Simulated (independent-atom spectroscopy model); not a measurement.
Simulated characterisation of InPd₃

Density 11.218 g/cm³ (from a DFT-relaxed cell); formula mass 434 g/mol; mass fractions In 26.5 %, Pd 73.5 %.

**Electron-excited X-ray lines.** Calculated thin-foil intensities (RBEB ionisation, xraylib yields and rates) for an ideal detector. Only a fixed set of main lines is modelled (Kα, Kβ; from Sc Lℓ, Lη, Lα, Lβ1-4,6,15, Lγ1-3; from Gd Mα and Mβ, which are rough), and Siegbahn partners within 80 eV are merged at their weighted mean. Lines under 0.5 % are left out.

Conditions: 200 keV beam, spectrum up to 10 keV.

| energy (keV) | assignment | relative intensity |
| --- | --- | --- |
| 2.503 | Pd Lℓ | 3.7 |
| 2.660 | Pd Lη | 1.1 |
| 2.838 | Pd Lα1,2 | 100.0 |
| 2.905 | In Lℓ | 1.2 |
| 2.990 | Pd Lβ1 | 37.1 |
| 3.062 | Pd Lβ3,4 | 8.6 |
| 3.087 | Pd Lβ6 | 0.69 |
| 3.172 | Pd Lβ2,15 | 8.1 |
| 3.286 | In Lα1,2 | 32.5 |
| 3.329 | Pd Lγ1 | 3.1 |
| 3.487 | In Lβ1 | 12.7 |
| 3.553 | Pd Lγ2,3 | 1.5 |
| 3.559 | In Lβ3,4 | 3.3 |
| 3.714 | In Lβ2,15 | 3.6 |
| 3.922 | In Lγ1 | 1.4 |
| 4.160 | In Lγ2,3 | 0.63 |

**Photoelectron survey.** Simulated without chemical shifts from Dirac-Slater cross sections, dipole angular factors and TPP-2M paths; analyser transmission is flat. The TPP-2M gap parameter is set to 0, which shortens the paths if the solid is an insulator. Listed are full shells bound by more than 14 eV, with kinetic energy above 150 eV and area above 1 % of the strongest (a doublet is listed only if both partners pass the cuts on binding and kinetic energy, and then whole if its stronger partner passes 1 %); Auger lines and the 2s levels of N, O and F are left out, and shallow levels are bands in real solids.

Conditions: photon energy 1253.6 eV, 45° between source and analyser.

```tsv
binding energy (eV)	assignment	relative intensity
16.9	In 4d5/2	5.6
17.7	In 4d3/2	3.9
50.9	Pd 4p3/2	12.7
55.7	Pd 4p1/2	6.5
73.5	In 4p	8.1
87.1	Pd 4s	5.6
122.9	In 4s	2.2
335.2	Pd 3d5/2	100.0
340.5	Pd 3d3/2	68.4
443.9	In 3d5/2	42.1
451.4	In 3d3/2	28.8
532.3	Pd 3p3/2	54.5
559.9	Pd 3p1/2	26.2
665.3	In 3p3/2	18.2
671.6	Pd 3s	15.9
703.2	In 3p1/2	8.4
827.2	In 3s	4.8
```

**Electron mean free paths.** Calculated: TPP-2M for λ, Dirac partial waves of free atoms for elastic scattering, and the effective attenuation length L = λ(1 − 0.738 ω), ω being the single-scattering albedo. The TPP-2M gap parameter is set to 0, which shortens the paths if the solid is an insulator. Both formulas are extrapolated above 2 keV.

TPP-2M valence count per formula unit: 33; free-electron plasmon energy 26.6 eV.

| energy (eV) | inelastic λ (nm) | elastic (nm) | transport (nm) | albedo | attenuation length (nm) |
| --- | --- | --- | --- | --- | --- |
| 100 | 0.438 | 0.225 | 0.595 | 0.424 | 0.301 |
| 200 | 0.546 | 0.344 | 0.886 | 0.381 | 0.392 |
| 300 | 0.676 | 0.420 | 1.06 | 0.390 | 0.481 |
| 700 | 1.17 | 0.629 | 2.09 | 0.359 | 0.861 |
| 1200 | 1.74 | 0.807 | 3.81 | 0.313 | 1.33 |
| 1910 | 2.48 | 1.01 | 6.77 | 0.268 | 1.99 |
| 4060 | 4.52 | 1.51 | 19.1 | 0.192 | 3.88 |
| 10000 | 9.54 | 2.57 | 72.5 | 0.116 | 8.72 |

**Photon attenuation.** Calculated by the mixture rule from the Elam, Ravel and Sieber tables (narrow beam).

| hν (keV) | μ/ρ (cm²/g) | half-value layer (mm) | photo (%) | coherent (%) | incoherent (%) |
| --- | --- | --- | --- | --- | --- |
| 8.25 | 194.9 | 0.00317 | 98.4 | 1.5 | 0.0 |
| 10 | 116.6 | 0.00530 | 97.8 | 2.2 | 0.1 |
| 13.5 | 51.85 | 0.0119 | 96.3 | 3.6 | 0.1 |
| 17.48 | 25.80 | 0.0239 | 94.4 | 5.3 | 0.3 |
| 59.54 | 5.758 | 0.107 | 94.1 | 3.9 | 2.0 |
| 80 | 2.593 | 0.238 | 90.3 | 5.2 | 4.5 |
| 122.1 | 0.8665 | 0.713 | 79.8 | 7.3 | 12.9 |
| 152 | 0.5160 | 1.20 | 70.9 | 8.3 | 20.8 |
| 300 | 0.1535 | 4.03 | 34.0 | 7.8 | 58.2 |
| 511 | 0.09044 | 6.83 | 14.0 | 4.7 | 81.3 |
